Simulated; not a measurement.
# Relaxing InRh

Level of theory: DFT PBEsol, scalar-relativistic, plane waves, PAW. (420 eV cutoff, 14×14×14 k-mesh, Gaussian smearing of 0.10 eV, no spin polarisation)

What was changed in YRh: Y → In on all its sites, cell and atoms relaxed.

Command:

```bash
dft run input.yaml --threads 1 --pin off --max-ram 2560MiB --backend cpu --events-out ev --progress --plain --runs-dir out
```

Input:

```yaml
crystal:
  lattice:
    - [3.1869210471, 0.0, 0.0]
    - [0.0, 3.1869210471, 0.0]
    - [0.0, 0.0, 3.1869210471]
  atoms:
    - { symbol: In, position: [0.5, 0.5, 0.5] }
    - { symbol: Rh, position: [0.0, 0.0, 0.0] }
basis:
  ecutwfc: 420
kpoints:
  mp_grid: { grid: [14, 14, 14] }
hamiltonian:
  xc: pbesol
scf:
  occupations: { method: gaussian, width: 0.1 }
output:
  forces: true
  stress: true
  eigenvalues: true
relax:
  adjacent_minimum: "off"
  f_tol: 0.01
  max_steps: 60
  cell: { stress_tol: 0.1 }
```

F is the free energy. Steps run on the plane waves of an earlier cell, but the last one, and at times one on the way, on a freshly chosen basis, so a repeated geometry can differ a little in energy.

Steps:

```tsv
step	F − F(1) (eV)	largest force component (eV/Å)	V (Å³/atom)	P (GPa)
1	0.0000	0.000	16.184	0.35
2	0.0002	0.000	16.261	-0.48
3	0.0000	0.000	16.216	0.00
4	-0.0001	0.000	16.216	0.00
```

Relaxed structure:

```cif
data_structure
_symmetry_space_group_name_H-M 'P 1'
_symmetry_Int_Tables_number 1
_cell_length_a 3.1891
_cell_length_b 3.1891
_cell_length_c 3.1891
_cell_angle_alpha 90.000
_cell_angle_beta 90.000
_cell_angle_gamma 90.000
_cell_volume 32.43
loop_
_atom_site_label
_atom_site_type_symbol
_atom_site_fract_x
_atom_site_fract_y
_atom_site_fract_z
_atom_site_occupancy
In1 In 0.50000 0.50000 0.50000 1
Rh1 Rh 0.00000 0.00000 0.00000 1
```

It takes space group Pm-3m (No. 221, cubic). The conventional cell has a = 3.189 Å, b = 3.189 Å, c = 3.189 Å, α = 90.00°, β = 90.00°, γ = 90.00°. In (site symmetry m-3m) is surrounded by 8 Rh at 2.76 Å. Rh (site symmetry m-3m) has 8 In at 2.76 Å as nearest neighbours.

The run converged. The run took 17 s on 1 thread of Arm Neoverse V2 (shared host), peak memory 0.36 GiB.